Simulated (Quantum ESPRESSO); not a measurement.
**SrFeO3 in Quantum ESPRESSO: the effect of Hubbard term**

Crystal: SrFeO3.

```xyz
5
Lattice="3.8288 0.0000 0.0000 0.0000 3.8288 0.0000 0.0000 0.0000 3.8288" Properties=species:S:1:pos:R:3 pbc="T T T"
Sr    0.0000    0.0000    0.0000
Fe    1.9144    1.9144    1.9144
O     1.9144    1.9144    0.0000
O     1.9144    0.0000    1.9144
O     0.0000    1.9144    1.9144
```

The cell is a database's computed one.

Alike in all runs:

```yaml
Program: Quantum ESPRESSO 7.5
Task: single point
Functional: PBEsol
Potentials_or_basis: GBRV 1.5 PBEsol
Cutoff: 762 eV
Density_cutoff: 6095 eV
k_mesh: 5 × 5 × 5
Occupations: fermi-dirac, width 0.05 eV
Spin: collinear spin, ferromagnetic start
Starting_moments: "[0.0, 3.0, 0.0, 0.0, 0.0] μB"
Hubbard_projectors: atomic
Mixing_beta: 0.3
Most_SCF_iterations: 120
SCF_threshold: 1e-09 Ry
```

Problem. One run gave: pressure -3.0 GPa; moment 3.76 μB. Which Hubbard term did it use?
A. Fe d U = 8 eV
B. Fe d U = 3 eV
C. none
D. Fe d U = 6 eV
E. Fe d U = 1 eV

Solution. E.

| Hubbard term | pressure (GPa) | moment (μB) |
| --- | --- | --- |
| none | -6.5 | 3.15 |
| Fe d U = 1 eV | -3.0 | 3.76 |
| Fe d U = 2 eV | -2.1 | 3.77 |
| Fe d U = 3 eV | 0.3 | 4.00 |
| Fe d U = 4 eV | 1.6 | 4.00 |
| Fe d U = 5 eV | 3.0 | 4.02 |
| Fe d U = 6 eV | 4.5 | 4.06 |
| Fe d U = 8 eV | 7.5 | 4.17 |

Caveats: a cell with one magnetic atom can't hold antiferromagnetic order, which such compounds often take.

Wall-clock times with 5 atoms in the input: PBEsol single point, 80 s; PBEsol+U single point (7 runs), 74 s to 1.7 min each. They ran on 2 MPI ranks of AMD EPYC (Zen 3). Each time covers all that its run computed. The hosts were shared, so the times are rough.
